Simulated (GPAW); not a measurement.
Runs of GPAW 26.7.0 on BN. Symmetry: P6_3mc, No. 186, hexagonal system. The conventional cell has a = 2.554 Å, b = 2.554 Å, c = 4.227 Å, α = 90.00°, β = 90.00°, γ = 120.00°. N (site symmetry 3m) is surrounded by 4 B at 1.57 to 1.58 Å. B (site symmetry 3m) has 4 N at 1.57 to 1.58 Å as nearest neighbours. Measurements of this composition are mostly on another form, of space group No. 194.

```tsv
level	gap on the mesh (eV)	pressure (GPa)	relaxed volume (Å³/atom)	largest force (eV/Å)
PBEsol+D4	4.93	0.0	5.81	0.01
PBEsol+D3	4.95	0.0	5.82	0.01
PBEsol+D3(BJ)	4.93	0.0	(a)	0.01
PBEsol	(b)	0.1	5.86	0.02
PBEsol+D3(BJ)+ATM	4.93	0.0	5.81	0.01
```

Alike in all rows: task relaxation of cell and atoms; potentials or basis PAW data sets generated in the run's folder for this functional, pw; no spin polarisation; cell relaxed; k mesh 9 × 9 × 5; cutoff (eV) 800; smearing fermi-dirac 0.05 eV.

Estimate the missing entries.

(a) 5.80; (b) 4.96.

Caveats: the real-space grid changes only in steps as the cell moves; an odd mesh through Γ misses points on the zone boundary, where band edges often lie.

Cost: 5 timed runs behind this (inputs of 4 atoms) took 1.9 to 6.9 min of wall time each (median 3.1 min), on one thread of Intel Xeon at 2.5 GHz (Skylake/Cascade Lake). Of these: PBEsol cell relaxation, 1.9 min; PBEsol+D4 cell relaxation, 6.9 min. The times give a sense of scale, and aren't a controlled comparison. The hosts were shared, so the times are rough.
